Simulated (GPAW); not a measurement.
Runs of GPAW 26.7.0 on SnS2 (Berndtite-2T). It takes space group P-3m1 (No. 164, trigonal). The conventional cell has a = 3.639 Å, b = 3.639 Å, c = 5.868 Å, α = 90.00°, β = 90.00°, γ = 120.00°. Sn (site symmetry -3m) has 6 S at 2.56 Å as nearest neighbours. Around S (site symmetry 3m) lie 3 Sn at 2.56 Å. 

```csv
task,level,potentials or basis,spin,cell,k mesh,smearing,optimizer,fmax,max steps,convergence,target pressure,gap on the mesh (eV),pressure (GPa),largest force (eV/Å)
relaxation of cell and atoms,RPBE+D4,"the program's PAW data sets (release 1.2.1) made for this functional, pw",off,relaxed,8 × 8 × 5,fermi-dirac 0.05 eV,LBFGS,0.01 eV/Å,40,density=1e-05 forces=0.0001,-,1.31,0.0,-
single point,PBE,"GPAW PAW data sets (gpaw-data 1.2.1), pw",off,as given,8 × 8 × 5,gaussian 0.016 eV,-,-,-,-,-,1.47,4.0,0.22
single point,PBEsol,"PAW data sets generated in the run's folder for this functional, pw",off,as given,8 × 8 × 5,gaussian 0.1 eV,-,-,-,-,-,(a),0.9,0.07
single point,PBE,"GPAW PAW data sets (gpaw-data 1.2.1), pw",off,as given,8 × 8 × 5,gaussian 0.05 eV,-,-,-,-,-,1.47,4.0,0.22
relaxation of cell and atoms,revPBE+D3(BJ),"the program's PAW data sets (release 1.2.1) made for this functional, pw",off,relaxed to 2 GPa,8 × 8 × 5,fermi-dirac 0.05 eV,BFGS,0.01 eV/Å,60,density=1e-05 forces=0.0001,2 GPa,(b),2.0,-
band structure,TPSS,"GPAW PAW data sets (gpaw-data 1.2.1), pw","SOC, no magnetisation",as given,6 × 6 × 3,fermi-dirac 0.05 eV,-,-,-,-,-,1.54,3.0,(c)
single point,PBE,"GPAW PAW data sets (gpaw-data 1.2.1), pw",off,as given,8 × 8 × 5,gaussian 0.015 eV,-,-,-,-,-,1.47,4.0,0.22
```

Alike in all rows: cutoff (eV) 600.

Task: Estimate the missing entries.

Result: (a) 1.38; (b) 1.09; (c) 0.13.

Caveats: spin-orbit coupling is left out, which moves the levels of the heavy elements (some runs); an odd mesh through Γ misses points on the zone boundary, where band edges often lie (some runs); this functional lacks dispersion, which binds the layers, so the pressure and a relaxed spacing across them are unreliable (some runs); the real-space grid changes only in steps as the cell moves (some runs); spin-orbit coupling was added after a scalar SCF, so levels and gaps hold it while energy, forces, pressure and moments don't (some runs); this program's spin-orbit splittings come out too wide for heavy elements (some runs); the PAW data sets were made with another functional, which shifts forces and pressure a little (some runs).

A k mesh can miss the band edges, and rows without SOC leave out spin-orbit coupling on Sn.

Wall time of the runs with 3 atoms in the input: PBE single point (3 runs), 36 to 42 s each; PBEsol single point, 45 s; TPSS band structure, 4.4 min; revPBE+D3(BJ) cell relaxation, 5.4 min; RPBE+D4 cell relaxation, 16 min. They ran on one thread of Arm Neoverse V1 or Arm Neoverse V2. The times give a sense of scale, and aren't a controlled comparison. The hosts were shared with other jobs.
